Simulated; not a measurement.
## CuI: the effect of functional

Crystal: CuI.

```
CELL_PARAMETERS angstrom
4.33854 0.00000 0.00000
-2.16927 3.75729 0.00000
0.00000 0.00000 7.13696
ATOMIC_POSITIONS crystal
I 0.66667 0.33333 0.88500
I 0.33333 0.66667 0.38500
Cu 0.66667 0.33333 0.50000
Cu 0.33333 0.66667 0.00000
```

Measurements of this composition are mostly on another form, of space group No. 216.

The cell isn't the ideal one: volume scaled by 1.02.

Alike in all runs:

- Program: an electronic-structure code
- Task: single point
- Potentials or basis: all-electron LAPW, scalar-relativistic
- Basis error allowed: 0.002 eV/atom
- k mesh: 7 × 7 × 4
- Occupations: fermi-dirac, width 0.05 eV
- Spin: no spin polarisation

| functional | cutoff | gap on the mesh (eV) | pressure (GPa) | largest force (eV/Å) |
| --- | --- | --- | --- | --- |
| LDA | 259 eV (chosen from the basis error) | 0.87 | -5.5 | 0.09 |
| PBEsol | 258 eV (chosen from the basis error) | 0.95 | -3.8 | 0.11 |
| r2SCAN | 258 eV (chosen from the basis error) | ? | ? | ? |

Problem. What does the run with functional r2SCAN give?

Solution. gap on the mesh 1.53 eV; pressure -2.2 GPa; largest force 0.12 eV/Å.

Caveats: spin-orbit coupling is left out, which moves the levels of the heavy elements.

Wall time of the runs with 4 atoms in the input: LDA single point, 36 s; PBEsol single point, 37 s; r2SCAN single point, 39 s. They ran on 2 threads of Arm Neoverse V2. Launch command: `dft run input.yaml --threads 2 --pin off --max-ram 6144MiB --backend cpu --events-out ev --progress --plain --runs-dir out`. This isn't a like-for-like benchmark. The hosts were shared, and the program was a development build.
